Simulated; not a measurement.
# Sensitivity of the gradients in Rb2MgH4 to the input

This input was run with an electronic-structure code:

```yaml
crystal:
  lattice:
    - [8.77029, 0.0, 0.0]
    - [0.0, 8.249618, 0.0]
    - [0.0, 0.0, 10.636015]
  atoms:
    - { symbol: Rb, position: [0.989388, 0.75, 0.760781] }
    - { symbol: Rb, position: [0.243747, 0.25, 0.833232] }
    - { symbol: Rb, position: [0.256253, 0.75, 0.333232] }
    - { symbol: Rb, position: [0.510612, 0.25, 0.260781] }
    - { symbol: Rb, position: [0.489388, 0.75, 0.739219] }
    - { symbol: Rb, position: [0.743747, 0.25, 0.666768] }
    - { symbol: Rb, position: [0.756253, 0.75, 0.166768] }
    - { symbol: Rb, position: [0.010612, 0.25, 0.239219] }
    - { symbol: Mg, position: [0.240901, 0.25, 0.485963] }
    - { symbol: Mg, position: [0.259099, 0.75, 0.985963] }
    - { symbol: Mg, position: [0.740901, 0.25, 0.014037] }
    - { symbol: Mg, position: [0.759099, 0.75, 0.514037] }
    - { symbol: H, position: [0.049943, 0.25, 0.557892] }
    - { symbol: H, position: [0.093617, 0.75, 0.091972] }
    - { symbol: H, position: [0.24351, 0.583804, 0.864829] }
    - { symbol: H, position: [0.24351, 0.916196, 0.864829] }
    - { symbol: H, position: [0.25649, 0.083804, 0.364829] }
    - { symbol: H, position: [0.25649, 0.416196, 0.364829] }
    - { symbol: H, position: [0.406383, 0.25, 0.591972] }
    - { symbol: H, position: [0.450057, 0.75, 0.057892] }
    - { symbol: H, position: [0.549943, 0.25, 0.942108] }
    - { symbol: H, position: [0.593617, 0.75, 0.408028] }
    - { symbol: H, position: [0.74351, 0.583804, 0.635171] }
    - { symbol: H, position: [0.74351, 0.916196, 0.635171] }
    - { symbol: H, position: [0.75649, 0.083804, 0.135171] }
    - { symbol: H, position: [0.75649, 0.416196, 0.135171] }
    - { symbol: H, position: [0.906383, 0.25, 0.908028] }
    - { symbol: H, position: [0.950057, 0.75, 0.442108] }
kpoints:
  mp_grid: { grid: [3, 4, 3] }
scf:
  occupations: { method: fermi_dirac, width: 0.02 }
  algorithm: density_mixing
hamiltonian:
  xc: pbe
  pseudopotentials: { kind: paw }
output:
  forces: true
  stress: true
  populations: true
  efg:
    quadrupole_moments_barn: { Rb: 0.1335, Mg: 0.1994, H: 0.00285783 }
    contact_densities: true
  write_density: true
  write_potential: true
  elf: true
  volumetric_format: npy
accuracy: high
```

```sh
dft run input.yaml --threads 1 --pin off --max-ram 2560MiB --backend cpu --events-out ev --progress --plain --runs-dir out
```

It converged. Of its output the block on the nuclei alone is shown, without the SCF iterations, energies, forces and stress (one atom of each set):

```
--- PAW observables at the nuclei: V_zz in 10²¹ V/m², potentials from the cell's mean, atoms counted from 1 ---
  atom   1  Rb V_zz =    -7.715021   η = 0.9038   by run symmetry: allowed   C_q = -24.9042 MHz
            electrostatic potential = -5299.366495 V   contact ρ = 361970.911041 e/Å³
  atom   2  Rb V_zz =    +3.953104   η = 0.8730   by run symmetry: allowed   C_q = +12.7607 MHz
            electrostatic potential = -5299.910792 V   contact ρ = 361971.548733 e/Å³
  atom   9  Mg V_zz =    +1.329489   η = 0.4056   by run symmetry: allowed   C_q = +6.4101 MHz
            electrostatic potential = -1096.778984 V   contact ρ = 7799.084086 e/Å³
  atom  13  H  V_zz =    +0.502918   η = 0.0903   by run symmetry: allowed   C_q = +0.0348 MHz
            electrostatic potential = -37.996479 V   contact ρ = 2.726579 e/Å³
  atom  14  H  V_zz =    +0.475151   η = 0.1687   by run symmetry: allowed   C_q = +0.0328 MHz
            electrostatic potential = -37.921525 V   contact ρ = 2.740234 e/Å³
  atom  15  H  V_zz =    +0.388628   η = 0.0281   by run symmetry: allowed   C_q = +0.0269 MHz
            electrostatic potential = -38.136499 V   contact ρ = 2.783490 e/Å³
```

Q: Can these gradients be trusted, and how do they compare with a run on standard settings?

A: They agree with the standard run. Against the standard input the change is `scf.algorithm`: not typed → density_mixing; `accuracy`: not typed → high. A site carries the number of its first atom; V_zz in 10²¹ V/m².

| site | V_zz standard | η standard | V_zz here | η here |
| --- | --- | --- | --- | --- |
| Rb1 | -7.71 | 0.90 | -7.72 | 0.90 |
| Rb2 | 3.95 | 0.87 | 3.95 | 0.87 |
| Mg | 1.33 | 0.41 | 1.33 | 0.41 |
| H13 | 0.50 | 0.09 | 0.50 | 0.09 |
| H14 | 0.48 | 0.17 | 0.48 | 0.17 |
| H15 | 0.39 | 0.03 | 0.39 | 0.03 |

No V_zz moves by more than 0.01. SCF iterations: 6 and 8.

On the reference run: Without spin–orbit coupling (the program notes it for Rb) the gradients can shift by some per cent, and by up to a factor of two, as the program warns.

Time and hardware: of two timed runs behind this (inputs of 28 atoms), the shorter took 84 s of wall time and the longer 1.8 min, on one thread of Arm Neoverse V1. The hosts were shared with other jobs. The program was a development build.
